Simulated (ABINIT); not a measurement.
The system is MoPd.

```
CELL_PARAMETERS angstrom
1.38767 0.80117 4.64477
-1.38767 0.80117 4.64477
0.00000 -1.60234 4.64477
ATOMIC_POSITIONS crystal
Pd 0.50000 0.50000 0.50000
Mo 0.00000 0.00000 0.00000
```

The cell comes from a database or a generator and needn't be the stable form of this composition.

```yaml
Program: ABINIT 10.8.3 (patched build)
Task: relaxation of cell and atoms
Functional: LDA
Potentials_or_basis: PseudoDojo NC SR LDA v0.4.1 standard
Cutoff: 1116 eV
k_mesh: 8 × 8 × 8
Occupations: fermi-dirac, width 0.05 eV
Spin: no spin polarisation
```

At the start: pressure -14.6 GPa; volume 15.49 Å³/atom.

How do energy, volume and symmetry change on relaxing?

Over 6 steps the energy falls by 46.4 meV/atom and the volume is 14.54 Å³/atom (-6.2 %); space group R-3m (No. 166, to 0.05 Å).

The path:
```
step  energy change (eV)  largest force (eV/Å)  pressure (GPa)  volume (Å³)
   1              0.0000                0.0000          -14.58        30.98
   2             -0.0844                0.0000           -4.77        29.62
   3             -0.0927                0.0000            0.53        29.01
   4             -0.0928                0.0000           -0.01        29.07
   5             -0.0928                0.0000            0.00        29.07
   6             -0.0928                0.0000            0.00        29.07
```

Final structure:
```
CELL_PARAMETERS angstrom
1.35703 0.78348 4.55737
-1.35703 0.78348 4.55737
0.00000 -1.56696 4.55737
ATOMIC_POSITIONS crystal
Pd 0.50000 0.50000 0.50000
Mo 0.00000 0.00000 0.00000
```

The LDA cell relaxation behind this (2 atoms in its input) took 4.1 min (wall time) on 4 MPI ranks of AMD EPYC 9R45 (Zen 5). The command was `mpirun --bind-to none -np 4 abinit run.abi > log 2>&1`. The host was shared with other jobs, which can slow a run.
